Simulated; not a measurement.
**AgB2: enthalpy under pressure, worked through**

All numbers below come from DFT PBEsol, scalar-relativistic, plane waves, PAW. Run with 420 eV cutoff, 18×18×10 k-mesh, Gaussian smearing of 0.10 eV, no spin polarisation.

Reference structure (relaxed):

```
CELL_PARAMETERS angstrom
3.00598 0.00000 0.00000
-1.50299 2.60325 0.00000
0.00000 0.00000 3.94848
ATOMIC_POSITIONS crystal
Ag 0.00000 0.00000 0.00000
B 0.33333 0.66667 0.50000
B 0.66667 0.33333 0.50000
```

Cell and atoms were relaxed at each target pressure within the start's symmetry (P6/mmm), at zero temperature; other phases can be more stable under pressure. H = E + PV with P the target; E is the free energy at the smearing used, whose derivative the pressure is, per atom and counted from zero pressure. The mesh named is that at zero pressure; some other pressures ran on another.

| P (GPa) | V (Å³/atom) | E − E0 (meV) | H − H0 (meV) |
| --- | --- | --- | --- |
| 0 | 10.299 | 0.0 | 0.0 |
| 3 | 10.116 | 1.7 | 191.1 |
| 8 | 9.847 | 10.8 | 502.5 |
| 15 | 9.524 | 33.8 | 925.4 |
| 30 | 8.979 | 109.2 | 1790.4 |
| 60 | 8.222 | 316.9 | 3396.0 |

Problem. Thermodynamics gives dH/dP = V along a relaxed path. Integrate V over P by the trapezoid rule and compare with the computed enthalpies.

Solution. With 1 eV/Å³ = 160.22 GPa, each step adds the mean volume times ΔP / 160.22:
```csv
P (GPa),∫V dP (meV),H − H0 (meV),difference (meV)
3,191.1,191.1,0.0
8,502.6,502.5,0.1
15,925.8,925.4,0.4
30,1791.9,1790.4,1.5
60,3402.3,3396.0,6.4
```

V(P) curves upward, so the trapezoid rule runs high; integrating a smooth curve through the same points (P as a polynomial of degree 4 in ln V) puts that excess at about 6.6 meV at 60 GPa, against the 6.4 meV found.

Problem. At 60 GPa, how much of the enthalpy change is stored energy and how much is the PV term?

Solution. E rises by 317 meV/atom and PV is 60 × 8.222 / 160.22 = 3079 meV/atom, so PV makes 91 % of ΔH. So between rival structures at high pressure a small difference in volume can outweigh the difference in energy: 1 % of this volume is worth 30.8 meV/atom at this pressure.

Problem. What bulk modulus do the lowest pressures give, and how is the compression shared among the axes?

Solution. From the pressures that the runs reached, -2.99 GPa (10.506 Å³) and 3.01 GPa (10.116 Å³), B = −ΔP/Δln V = 6.00 / 0.0378 = 159 GPa, a mean over that range. The linear compressibilities −Δln(length)/ΔP are 1.49 along a, 1.49 along b, 3.32 along c (in TPa⁻¹). With fixed angles they add up to 1/B: 6.31 against 6.30. Softest: c, at 53 % of the volume change per axis.

Run times: 7 of the runs behind this (inputs of 3 atoms) needed 21 to 38 s of wall time each (median 25 s), on one thread of Arm Neoverse V1 or Arm Neoverse V2. Of these: PBEsol cell relaxation, 21 s. Launch command of the longest: `dft run input.yaml --threads 1 --pin off --max-ram 2560MiB --backend cpu --events-out ev --progress --plain --runs-dir out`. The hosts were shared, so the times are rough. The program was a development build.
